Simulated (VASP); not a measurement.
**Ti2O: relaxation of the atoms with PBE+ULG**

Crystal: Ti2O.

```
Ti O
1.0
     2.87994    0.00000    0.00000
    -1.43997    2.49410    0.00000
     0.00000    0.00000    4.64930
Ti O
2 1
Direct
  0.33333 0.66667 0.72126
  0.66667 0.33333 0.27874
  0.00000 0.00000 0.00000
```

The cell isn't the ideal one: volume scaled by 0.96.

```
Program                : VASP 6.6.1
Task                   : relaxation of the atoms
Functional             : PBE
Dispersion             : ULG
Potentials or basis    : VASP PAW PBE potentials, release 64 (Ti, O)
Cutoff                 : 500 eV
k mesh                 : 10 × 10 × 6
Occupations            : tetrahedron
Spin                   : no spin polarisation
Further INCAR settings : ALGO = Normal; EDIFF = 1e-06; IBRION = 2; EDIFFG = -0.01; NSW = 40
```

```
Energy gained by relaxing  : 7.9 meV/atom
Ionic steps                : 4
Pressure after relaxing    : 21.6 GPa
Band gap on the k mesh     : none (metal or under the smearing width)
Dispersion energy per atom : -0.021 eV
```

Stress tensor (GPa, compression positive):
```
20.95  0.00  0.00
 0.00 20.95  0.00
 0.00  0.00 23.01
```

The path:
```
step  energy change (eV)  largest force (eV/Å)  pressure (GPa)
   1              0.0000                0.7172           20.93
   2             -0.0235                0.1173           21.79
   3             -0.0238                0.0294           21.65
   4             -0.0238                0.0017           21.63
```

Final structure:
```yaml
crystal:
  lattice:
    - [2.87994, 0.00000, 0.00000]
    - [-1.43997, 2.49410, 0.00000]
    - [0.00000, 0.00000, 4.64930]
  atoms:
    - { symbol: Ti, position: [0.33333, 0.66667, 0.72761] }
    - { symbol: Ti, position: [0.66667, 0.33333, 0.27239] }
    - { symbol: O, position: [0.00000, 0.00000, 0.00000] }
```

Levels at points of the mesh, in eV from the Fermi level:
| k point | band 5 | band 6 | band 7 | band 8 | band 9 | band 10 |
| --- | --- | --- | --- | --- | --- | --- |
| (0.00, 0.00, 0.00) | -3.61 | -0.27 | 0.22 | 0.47 | 0.47 | 1.05 |
| (0.50, 0.00, 0.00) | -2.97 | -1.42 | -0.45 | 1.23 | 1.82 | 3.10 |
| (0.00, 0.00, 0.50) | -1.97 | -1.57 | 0.05 | 0.05 | 1.36 | 2.07 |
| (0.50, 0.00, 0.50) | -1.72 | -1.40 | -0.54 | -0.52 | 0.92 | 2.96 |

Run time: 38 s on 1 thread of Intel(R) Xeon(R) Platinum 8559C (Emerald Rapids), with other jobs on the host, peak memory 0.17 GiB.

Caveat: atom-pairwise D2, TS and ULG terms overbind metals; semilocal functionals often make such compounds metallic where correlation or magnetic order opens a gap, which also shifts bond lengths; pairwise dispersion overbinds metals, which lowers pressure and volume; tetrahedron occupations give inexact forces and stress in metals.
